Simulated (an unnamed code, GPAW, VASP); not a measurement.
## YN: 3 runs at one level of theory

```
Y N
1.0
     0.00000    2.43850    2.43850
     2.43850    0.00000    2.43850
     2.43850    2.43850    0.00000
Y N
1 1
Direct
  0.00000 0.00000 0.00000
  0.50000 0.50000 0.50000
```

Alike in all runs: task single point; functional PBE; k mesh 9 × 9 × 9; occupations gaussian, width 0.02 eV; no spin polarisation; no spin-orbit coupling. Pressure is positive in compression and, in plane waves, holds the error of the finite cutoff.

```csv
program and potentials,plane-wave cutoff (eV),notes,pressure (GPa)
"VASP, PBE PAW files N_GW, Y_sv_GW, 550 eV",550,-,?
"GPAW, GPAW PAW data sets (gpaw-data 1.2.1)",800,-,1.74
"unnamed code, all-electron LAPW, scalar-relativistic",-,-,2.99
```

Estimate from the other rows what the run with VASP, PBE PAW files N_GW, Y_sv_GW, 550 eV gave.

Pressure 2.59 GPa. The other rows, which needn't bracket it: pressure 1.74 to 2.99.

How long it took:

- unnamed code: 4.6 s of wall time on 1 thread of an Arm Neoverse V2, started by `dft run input.yaml --threads 1 --pin off --max-ram 3072MiB --backend cpu --events-out ev --progress --plain --runs-dir out`.

Each time is that of a single run on a shared host, so it is rough. A run may also have computed things that aren't shown. The unnamed code was a development build.
